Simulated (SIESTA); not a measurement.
CuCl2:

```xyz
3
Lattice="-2.2549 2.2549 6.8599 2.2549 -2.2549 6.8599 2.2549 2.2549 -6.8599" Properties=species:S:1:pos:R:3 pbc="T T T"
Cu    0.0000    0.0000    0.0000
Cl    2.2549    0.0000    0.0000
Cl    0.0000    2.2549    0.0000
```

Measurements of this composition are mostly on another form, of space group No. 12.

```yaml
Program: SIESTA 5.4.2
Task: single point
Functional: PBE
Potentials_or_basis: PseudoDojo 0.4 standard (PBE files)
Basis: DZP (energy shift 0.003 Ry; two zetas on semicore shells)
Grid_cutoff: 800 Ry
Energy_shift: 0.003 Ry
k_mesh: 8 × 8 × 8
Occupations: fermi-dirac, width 0.05 eV
Spin: no spin polarisation
```

On this cell: pressure 0.9 GPa; largest force under 0.003 eV/Å; band gap on the k mesh none (metal or under the smearing width).

The same run follows on a disturbed copy (atoms moved at random, drawn with an rms of 0.05 Å):

```
Cu Cl
1.0
    -2.25486    2.25486    6.85990
     2.25486   -2.25486    6.85990
     2.25486    2.25486   -6.85990
Cu Cl
1 2
Direct
  0.99872 0.00092 0.99175
  0.99851 0.50922 0.51018
  0.49498 0.00372 0.50176
```

Question: What changes?

Answer: The energy (extrapolated to zero smearing) moves by +5.4 meV/atom; pressure 1.0 GPa; largest force 0.665 eV/Å; band gap on the k mesh none (metal or under the smearing width).

Forces in eV/Å, atoms in the order of the input:
```
Cu   0.579  0.053  0.075
Cl  -0.664 -0.001 -0.038
Cl   0.085 -0.051 -0.037
```

Stress tensor (GPa, compression positive):
```
 1.59 -0.01  0.05
-0.01  1.34  0.00
 0.05  0.00  0.01
```

Caveats: short orbitals over semicore shells can move pressures by several GPa; the basis of atomic orbitals isn't converged, which shifts pressures, moduli and gaps; an odd number of electrons without spin polarisation forces a metal; a magnetic or distorted state may lie lower; the run has no spin polarisation; semilocal functionals often make such compounds metallic where correlation or magnetic order opens a gap, which also shifts bond lengths.

Of two timed runs behind this (PBE single point; inputs of 3 atoms), the shorter took 51 s of wall time and the longer 53 s, on one thread of Arm Neoverse V1. Launch command of the longer: `siesta < CuCl2.fdf > CuCl2.out 2>&1`. The hosts were shared with other jobs.
